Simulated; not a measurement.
Which YAML input does this script hand to the engine? (the DFT code, driven from Python)

`run_scf.py`
```python
"""Single point of BaSrO2."""

import itertools
import json

import dft as az
import numpy as np


def main() -> None:
    cell = (
        az.Lattice.from_parameters(3.82116, 3.82116, 18.77096, alpha=90, beta=90, gamma=120)
        .space_group(166)
        .atom("Ba", (0.0, 0.0, 0.0))
        .atom("Sr", (2 / 3, 1 / 3, 5 / 6))
        .atom("O", (0.0, 0.0, 0.7555))
        .primitive()
    )

    # functional, basis and sampling
    base = cell.calculation()
    base = base.functional(az.Functional.PBESOL, dispersion="d3bjatm").kpoints(density=2.5)
    base = base.occupations("fermi_dirac", width=0.05)
    base = base.density()
    base = base.band_table()
    base = base.stress()
    done = base.run()
    summary = done.report

    for key in ("converged", "n_iterations", "n_electrons", "n_kpoints", "n_pw", "n_symmetry_ops", "free_energy_ev", "fermi_energy_ev"):
        print(f"{key:18s} {summary[key]}")

    # valence electrons inside a sphere about each atom
    rho = done.density()
    total = sum(channel.density_e_per_ang3 for channel in rho.channels[:2])
    grid_cell = np.asarray(rho.fft_grid_basis) @ done.lattice.cell_ang
    mesh = np.stack(np.meshgrid(*[np.arange(n) / n for n in rho.dims], indexing="ij"), axis=-1)
    for site in done.lattice.sites:
        offset = mesh - site.position_ang @ np.linalg.inv(grid_cell)
        offset -= offset.round()
        distance = np.min([np.linalg.norm((offset + shift) @ grid_cell, axis=-1) for shift in itertools.product((-1, 0, 1), repeat=3)], axis=0)
        inside = [total[distance < radius].sum() * rho.cell_volume_ang3 / total.size for radius in (0.8, 1.0, 1.2)]
        print(site.symbol, "electrons within 0.8, 1.0, 1.2 A:", np.round(inside, 2))

    gap = None if "band_edges_ev" not in summary else summary["band_edges_ev"][1] - summary["band_edges_ev"][0]
    print("gap on the k mesh:", "withheld (metal, or smearing too wide to tell)" if gap is None else f"{gap:.3f} eV")
    print("lowest empty less highest filled band, by band count:", round(summary["gap_by_band_count_ev"], 3), "eV")

    keep = ["free_energy_ev", "energy_sigma0_ev", "fermi_energy_ev", "n_iterations", "converged", "magnetization_mub", "n_kpoints"]
    with open("basro2.json", "w") as handle:
        json.dump({key: summary[key] for key in keep}, handle, indent=1)

    # pressure is a third of the trace
    print("pressure by term (GPa)")
    for term, tensor in summary["stress_terms_gpa"].items():
        if np.any(tensor):
            print(f"  {term:28s} {np.trace(np.array(tensor)) / 3:12.3f}")
    print(f"  {'total':28s} {np.trace(np.array(summary['stress_gpa'])) / 3:12.3f}")


if __name__ == "__main__":
    main()
```

Output of `python run_scf.py`:
```text
DeckWarning: basis.ecutwfc = 420 eV, auto-derived from the records' recommended cutoffs: set by Ba (normal level)
converged          True
n_iterations       6
n_electrons        32.0
n_kpoints          19
n_pw               1527
n_symmetry_ops     12
free_energy_ev     -10483.012640736255
fermi_energy_ev    8.966173090705265
Ba electrons within 0.8, 1.0, 1.2 A: [2.69 4.72 6.35]
Sr electrons within 0.8, 1.0, 1.2 A: [4.54 6.37 7.43]
O electrons within 0.8, 1.0, 1.2 A: [4.79 5.79 6.52]
O electrons within 0.8, 1.0, 1.2 A: [4.79 5.79 6.52]
gap on the k mesh: 2.770 eV
lowest empty less highest filled band, by band count: 2.77 eV
pressure by term (GPa)
  kinetic                          1029.783
  hartree                           302.259
  ewald                           -1353.760
  local_pseudopotential             -55.636
  nonlocal_pseudopotential          301.892
  augmentation                       45.576
  nlcc                             -269.433
  xc                                 -5.329
  dispersion                         -1.904
  augmentation_tail                  -0.006
  scf_correction                      0.005
  pulay_correction                    0.334
  total                              -6.220
```
(Warnings from the package without file and line.)

`input.yaml`:
```yaml
crystal:
  lattice: { a: 3.82116, b: 3.82116, c: 18.77096, alpha: 90.0, beta: 90.0, gamma: 120.0 }
  space_group: 166
  atoms:
    - { symbol: Ba, position: [0.0, 0.0, 0.0] }
    - { symbol: Sr, position: [0.6666666666667, 0.3333333333333, 0.8333333333333] }
    - { symbol: O, position: [0.0, 0.0, 0.7555] }
  reduce_to_primitive: true
kpoints:
  mp_grid: { kspacing: 0.4 }
hamiltonian:
  xc: pbesol
  dispersion: d3bjatm
scf:
  occupations: { method: fermi_dirac, width: 0.05 }
output:
  write_density: true
  stress: true
  eigenvalues: true
```

Launched from the shell:
```console
$ dft run input.yaml --threads 1 --pin off --max-ram 3072MiB --backend cpu --events-out ev --progress --plain --runs-dir out
crystal.space_group: 166 is read as R-3m (hexagonal axes, obverse): the typed cell holds Ba3Sr3O6 (Ba 3a, Sr 3b, O 6c). Least distances (Å): Ba–Ba 3.821, Ba–Sr 3.828, Ba–O 2.765, Sr–Sr 3.821, Sr–O 2.646, O–O 3.661
crystal.space_group generates its sites in this order, which a site index counts, at these fractional coordinates of the primitive cell where crystal.reduce_to_primitive is true, and else of the cell that is read (crystal.supercell repeats the list replica by replica, and crystal.defects acts on that): 0: Ba [0.000000, 0.000000, 0.000000]; 1: Sr [0.500000, 0.500000, 0.500000]; 2: O [0.755500, 0.755500, 0.755500]; 3: O [0.244500, 0.244500, 0.244500];
basis.fft_grid_basis auto: the FFT boxes are laid along the combinations [[1, -1, 0], [0, 1, 0], [0, -1, 1]] of the cell's own vectors, 3.821, 6.635 and 3.821 Å long. The dense box has 27×45×27 points. Along the cell's own vectors, as sized, it would have 45×45×45, 2.78 times as many. Of the 12 symmetry operations that the crystal satisfies within crystal.symmetry.tolerance (time reversal apart; of a slab, those that keep its plane) the dense box along the cell's own vectors carries 12, and the one as laid loses 8 of those. basis.fft_grid_basis: typed keeps the cell's own vectors: state it where this run's energies or levels are differenced outside the engine with another run's, or held beside a run that keeps those vectors. Those combinations have planes normal to reciprocal vector 3, as the cell's own vectors have. Each planar average written beside output.write_density has a row for each plane of the box: 27. The volumetric files lie along those combinations, not along the cell's own vectors: a cube or XSF file states them, and fields.json those of NumPy files.
Engine: dft, aarch64-unknown-linux-gnu
Pseudopotentials: kind: paw
Pseudopotential: Ba, paw, valence charge 10, recommended cutoff 420 eV (normal), Ba.paw
Pseudopotential: Sr, paw, valence charge 10, recommended cutoff 420 eV (normal), Sr.paw
Pseudopotential: O, paw, valence charge 6, recommended cutoff 420 eV (normal), O.paw
Functional definition: PBEsol
  exchange = pbesol_x
  correlation = pbesol_c
Crystal: 4 atoms, lattice volume = 79.120 Å³
Basis set: ecut = 420 eV, 1527 PW (Γ), FFT grids on a1−a2, a2, −a2+a3
Bands: 20, of which v1, the nominal top of the filled ones, is band 16 counted from 1 (15 counted from 0)
Symmetry: 12 space group operations
Space group: R-3m (ITA 166), of the structure as read, at distance tolerance 4.3e-5 Å
k-points: 19 of 125
Non-local potential: Ba, projectors of the file, l = 0: 3, l = 1: 2, l = 2: 2, l = 3: 2
Non-local potential: Sr, projectors of the file, l = 0: 3, l = 1: 2, l = 2: 2
Non-local potential: O, projectors of the file, l = 0: 2, l = 1: 2, l = 2: 1
PAW form: soft (Blöchl's): semilocal exchange-correlation on the pseudo side does not see the compensation charge
PAW frozen core: Ba, regenerated for the run's functional, and the local potential with it (the file was generated under x = pbe(κ = 0.804, μ = 0.2195149727645171), c = pbe(β = 0.06672455060314922))
PAW frozen core: Sr, regenerated for the run's functional, and the local potential with it (the file was generated under x = pbe(κ = 0.804, μ = 0.2195149727645171), c = pbe(β = 0.06672455060314922))
PAW frozen core: O, regenerated for the run's functional, and the local potential with it (the file was generated under x = pbe(κ = 0.804, μ = 0.2195149727645171), c = pbe(β = 0.06672455060314922))
PAW one-centre angular grid: Ba, 194 points (default); XC on 64 Gauss nodes
PAW one-centre angular grid: Sr, 110 points (default); XC on 64 Gauss nodes
PAW one-centre angular grid: O, 110 points (default); XC on 64 Gauss nodes
Initial density: superposition of atomic densities (neutral atoms: chi_scale 0, normalization atom), corrected by the library's trained network
Initial wavefunctions: pseudopotential atomic-orbital guess
Functional: x = pbesol(κ = 0.804, μ = 0.12345679012345678), c = pbesol(β = 0.046)
SCF iter   1: F=—  HF=-10483.047465 eV  |F-HF|=—  |Δ(HF+E_count)|=         —  Δρ=1.43e-2  dr2=1.62e-1  ethr=1.77e-3  ⟨swp⟩=8.4  Hψ=2385  notcnv=0
preconditioner: auto → Resta (q_TF=auto, 2.346 Å⁻¹)  ε∞=3.9  [insulator: Δε(μ)=2.541 eV  Ē_g=13.064 eV  σ=0.050 eV  W_gap=1.00  n_scr=22 (ndim 8)  ℏωp=22.1 eV  f_vac=0.000  D(μ)=0.00/eV (n_scr^D=0)  ε∞_Penn≈3.9]
SCF iter   2: F=—  HF=-10483.019120 eV  |F-HF|=—  |Δ(HF+E_count)|=   2.83e-2  Δρ=7.31e-3  dr2=3.08e-2  ethr=5.05e-4  ⟨swp⟩=2.9  Hψ=803  notcnv=0
SCF iter   3: F=—  HF=-10483.012597 eV  |F-HF|=—  |Δ(HF+E_count)|=   6.52e-3  Δρ=9.96e-4  dr2=7.23e-4  ethr=9.63e-5  ⟨swp⟩=2.1  Hψ=578  notcnv=0
SCF iter   4: F=—  HF=-10483.012634 eV  |F-HF|=—  |Δ(HF+E_count)|=   3.75e-5  Δρ=2.64e-4  dr2=2.66e-5  ethr=2.26e-6  ⟨swp⟩=2.7  Hψ=711  notcnv=0
SCF iter   5: F=—  HF=-10483.012638 eV  |F-HF|=—  |Δ(HF+E_count)|=   3.71e-6  Δρ=6.97e-5  dr2=2.62e-6  ethr=8.31e-8  ⟨swp⟩=2.1  Hψ=522  notcnv=0
SCF iter   6: F=-10483.012641 eV  HF=-10483.012641 eV  |F-HF|=6.02e-8  |Δ(HF+E_count)|=   2.48e-6  Δρ=1.20e-5  dr2=7.84e-8  ethr=3.13e-10  ⟨swp⟩=5.9  Hψ=2347  notcnv=0
SCF 1 converged in 6 iterations: F = -10483.012641 eV  dr2 = 7.84e-8
  greatest PAW one-centre occupation: 0.987 electrons in one spin orbital (limit 2), on the Sr atom at site 1 (counted from 0), in its partial waves of l = 0
SCF converged after 6 iterations
Free energy (F): -10483.012641 eV
Harris-Foulkes:  -10483.012641 eV  (|F-HF|=6.02e-8)
Internal energy: -10483.012641 eV  (E = F + TS)
E sigma→0 (E₀):  -10483.012641 eV
Fermi energy:    8.966173 eV
--- Per-component energies (eV) ---
  E_band       = -89.774881
  E_kinetic    = 762.804241
  E_local      = -1470.364682  (includes V_loc(G=0)·N_el)
  E_nonlocal   = 358.107776
  E_hartree    = 447.792787
  E_xc         = -486.759838
  E_vxc        = -487.411382  (∫ρ·V_xc dr)
  E_paw        = -8088.426667  (= ΣΔE_a)
  E_vpaw       = -148.508048  (= ΣTr[D̂ρ^β])
  E_aug_tail   = 0.004741  (compensation charges beyond the density's cutoff)
  E_ewald      = -2005.575075
  E_disp       = -0.952281  (pairwise vdW)
  E_core_change = 0.356356  (= ΣΔE_core)
  E_smearing   = -0.000000  (= −TS)
  E_closure    = -0.000000  (closes the sum)
  Σ components = -10483.012641   (vs F -10483.012641, Δ=0.00e0)
--- Stress (GPa, compression-positive) ---
       -6.275112       0.000000      -0.000000
        0.000000      -6.275112      -0.000000
       -0.000000       0.000000      -6.109677
  P = ⅓ Tr σ = -6.2200 GPa (-62.200 kbar)
--- Band table (eV; the first three rows and the last of 19) ---
  k-point 0: bands = ["-24.8119", "-17.8029", "-8.3211", "-7.1541", "-6.6496", "-6.6496", "-5.9991", "-2.4462", "-2.3766", "-2.3766", "5.7383", "6.5101", "6.5101", "7.5120", "7.5120", "7.5425", "11.0926", "12.4754", "12.9994", "12.9994"]
  k-point 1: bands = ["-24.7947", "-17.7319", "-8.1223", "-7.6482", "-6.6933", "-6.4006", "-6.1379", "-2.7501", "-2.5589", "-2.5084", "6.1504", "6.6750", "6.6795", "7.0173", "7.3200", "7.3618", "11.9975", "12.3512", "13.0490", "13.7599"]
  k-point 2: bands = ["-24.7667", "-17.6124", "-8.1566", "-7.6188", "-6.8414", "-6.7627", "-5.9793", "-3.2827", "-2.7540", "-2.7090", "6.2969", "6.5970", "6.8960", "6.9276", "7.1600", "7.4112", "11.2999", "12.6308", "13.9392", "14.2301"]
  k-point 18: bands = ["-24.7946", "-17.7338", "-7.9934", "-7.7782", "-6.6939", "-6.4293", "-6.1044", "-2.7661", "-2.5436", "-2.5062", "6.0965", "6.4590", "6.6673", "7.3211", "7.3550", "7.3860", "11.3658", "12.4824", "13.1986", "13.6520"]
```

Reading the output:
- Total energies depend on the potentials; only differences at equal settings carry meaning. 
- Along an axis with an odd division the mesh misses the point at one half; a gap read on a finite mesh is an upper bound on this functional's gap.
- Semilocal gaps usually lie well under measured ones.
- The zero of the levels is a convention of the potentials, so an absolute Fermi energy is no work function.
- Pressure is positive in compression.
- In a crystal with a gap the Fermi level's place inside it depends on smearing and mesh.
- Densities and potentials on the grid are those of the valence electrons, and inside the cores they hang on the potentials used.
- At these settings the cell as given stands under about -6 GPa, so it isn't at this functional's equilibrium volume.
- This cell is a computed structure, which may not be the phase found in nature.
- Levels are Kohn-Sham eigenvalues on this mesh, without spin-orbit coupling.
- Run time: 3.1 s on 1 thread of Arm Neoverse V1 (shared host), peak memory 0.41 GiB.
